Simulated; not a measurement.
## CuF2 under changes of volume

One of the cells (16.882 Å³/atom); the others are scaled copies at fixed shape and fractional positions:

```
Cu F
1.0
     3.74701    0.00000    0.00000
     0.00000    3.74701    0.00000
     0.00000    0.00000    3.60731
Cu F
1 2
Direct
  0.00000 0.00000 0.00000
  0.00000 0.50000 0.00000
  0.50000 0.00000 0.00000
```

The cell comes from a database or a generator and needn't be the stable form of this composition.

```yaml
Program: an electronic-structure code
Functional: r2SCAN
Potentials_or_basis: built-in PAW
Cutoff: "500 eV (not typed: the program's choice for these potentials)"
k_mesh: 7 × 7 × 7
Occupations: fermi-dirac, width 0.05 eV
Spin: no spin polarisation
```

```tsv
volume (Å³/atom)	energy over the lowest point (meV/atom)	pressure (GPa)
15.869	1.13	1.5
16.207	0.00	-0.3
16.545	2.37	-1.9
16.882	7.85	-3.3
17.220	16.09	-4.5
17.558	?	?
17.895	39.64	-6.6
```

**Question.** What does the run at 17.558 Å³/atom give?

**Answer.** Energy over the lowest point 26.77 meV/atom; pressure -5.6 GPa.

Worked out: A Birch-Murnaghan fit of order 3 (a polynomial in V^(-2/3)) to the other rows has its minimum at 16.14 Å³/atom with B0 = V·E''(V) = 81 GPa and B' = 4.7 at fixed shape and positions, which overstates the stiffness. It gives 26.80 meV/atom at 17.558 Å³/atom, against the run's 26.77, and -dE/dV = -5.6 GPa, against -5.6.

Energies are extrapolated to zero smearing.

Caveats: an odd number of electrons without spin polarisation forces a metal; a magnetic or distorted state may lie lower; the run has no spin polarisation; the PAW data sets come from PBE, with cores solved anew for the run's functional, which leaves a small shift of forces and pressure.

Run times: 7 timed runs behind this (r2SCAN single point; inputs of 3 atoms) needed 3.1 to 3.9 s of wall time each (median 3.3 s), on 2 threads of AMD EPYC 7R43 (Zen 3). Launch command: `dft run input.yaml --threads 2 --pin off --max-ram 5632MiB --backend cpu --events-out ev --progress --plain --runs-dir out`. The hosts were shared, so the times are rough. The program was a development build.
